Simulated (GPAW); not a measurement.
# AlCu3: relaxation of cell and atoms with PBEsol

The system is AlCu3.

```xyz
4
Lattice="3.6374 0.0000 0.0000 0.0000 3.6374 0.0000 0.0000 0.0000 3.6374" Properties=species:S:1:pos:R:3 pbc="T T T"
Cu    0.0000    1.8187    1.8187
Cu    1.8187    0.0000    1.8187
Cu    1.8187    1.8187    0.0000
Al    0.0000    0.0000    0.0000
```

The cell comes from a database or a generator and needn't be the stable form of this composition.

| Quantity | Value |
| --- | --- |
| Program | GPAW 26.7.0 |
| Task | relaxation of cell and atoms |
| Functional | PBEsol |
| Potentials or basis | PAW data sets generated in the run's folder for this functional |
| Cutoff | 600 eV |
| Basis | pw |
| k mesh | 7 × 7 × 7 |
| Occupations | fermi-dirac, width 0.05 eV |
| Spin | no spin polarisation |
| Maxiter | 150 |
| Optimizer | BFGS |
| Fmax | 0.02 eV/Å |
| Max steps | 60 |
| Convergence | density=1e-05 forces=0.0001 |

| Property | Result |
| --- | --- |
| Relaxed volume | 12.09 Å³/atom |
| Relaxed cell | a = 3.644 Å, b = 3.644 Å, c = 3.644 Å, α = 90.00°, β = 90.00°, γ = 90.00° |
| Space group after relaxing (to 0.05 Å) | Pm-3m (No. 221) |
| Energy gained by relaxing | 0.2 meV/atom |
| Ionic steps | 3 |
| Pressure after relaxing | 0.0 GPa |
| Band gap on the k mesh | none (metal or under the smearing width) |

Step by step:
| step | energy change (eV) | largest force (eV/Å) | pressure (GPa) | volume (Å³) |
| --- | --- | --- | --- | --- |
| 1 | 0.0000 | 0.0000 | 0.75 | 48.12 |
| 2 | -0.0001 | 0.0000 | 0.66 | 48.15 |
| 3 | -0.0007 | 0.0000 | -0.01 | 48.37 |

Final structure:
```yaml
crystal:
  lattice:
    - [3.64350, 0.00000, 0.00000]
    - [0.00000, 3.64350, 0.00000]
    - [0.00000, 0.00000, 3.64350]
  atoms:
    - { symbol: Cu, position: [0.00000, 0.50000, 0.50000] }
    - { symbol: Cu, position: [0.50000, 0.00000, 0.50000] }
    - { symbol: Cu, position: [0.50000, 0.50000, 0.00000] }
    - { symbol: Al, position: [0.00000, 0.00000, 0.00000] }
```

Levels at points of the mesh, in eV from the Fermi level:
```csv
k point,band 14,band 15,band 16,band 17,band 18,band 19,band 20,band 21,band 22,band 23
"(0.00, 0.00, 0.00)",-2.10,-2.10,-2.10,-0.35,-0.35,-0.35,4.33,4.33,5.01,10.46
```

It took 70 s on 1 thread of Arm Neoverse V1, with other jobs on the host, peak memory 0.2 GiB.

Caveat: with this Cu data set, volumes or pressures lay over 1.5 % or 2 GPa off other programs in two to four cells of ten; the real-space grid changes only in steps as the cell moves.
